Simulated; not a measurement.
## CdS and a variant

Base: a structure deposited in the COD, ions relaxed with PBE at fixed cell.

```
CELL_PARAMETERS angstrom
4.15000 0.00000 0.00000
-2.07500 3.59401 0.00000
0.00000 0.00000 6.73700
ATOMIC_POSITIONS crystal
Cd 0.33333 0.66667 0.99897
Cd 0.66667 0.33333 0.49897
S 0.33333 0.66667 0.37603
S 0.66667 0.33333 0.87603
```

Sites (sets of like atoms) are named by element and the number of their first atom in this list.

Computed with an electronic-structure code: DFT, PBE, plane waves and PAW, scalar-relativistic, 420 eV cutoff, Γ-centred 12×12×7 k-points, Fermi–Dirac smearing 0.02 eV.

(1) Variant: z stretched by 3 %, ions relaxed. What happens to the gradients (10²¹ V/m²)?

Results:

(1) 

```json
{"site": "Cd", "atoms": "1, 2", "V_zz base": "0.29", "η base": "0.00", "V_zz variant": "0.15", "η variant": "0.00"}
{"site": "S", "atoms": "3, 4", "V_zz base": "-0.066", "η base": "0.00", "V_zz variant": "0.89", "η variant": "0.00"}
```

The largest change of V_zz is on S, from -0.066 to 0.89. V_zz changes sign on S (same axis).

For the base: Without spin–orbit coupling (the program notes it for Cd) the gradients can shift by some per cent, and by up to a factor of two, as the program warns.
For the variant: Without spin–orbit coupling (the program notes it for Cd) the gradients can shift by some per cent, and by up to a factor of two, as the program warns.

Cost: of two timed runs behind this (inputs of 4 atoms), the shorter needed 26 s of wall time and the longer 27 s, on one thread of AMD EPYC 9R14 (Zen 4). Launch command: `dft run input.yaml --threads 1 --pin off --max-ram 3072MiB --backend cpu --events-out ev --progress --plain --runs-dir out`. The hosts were shared, and the program was a development build.
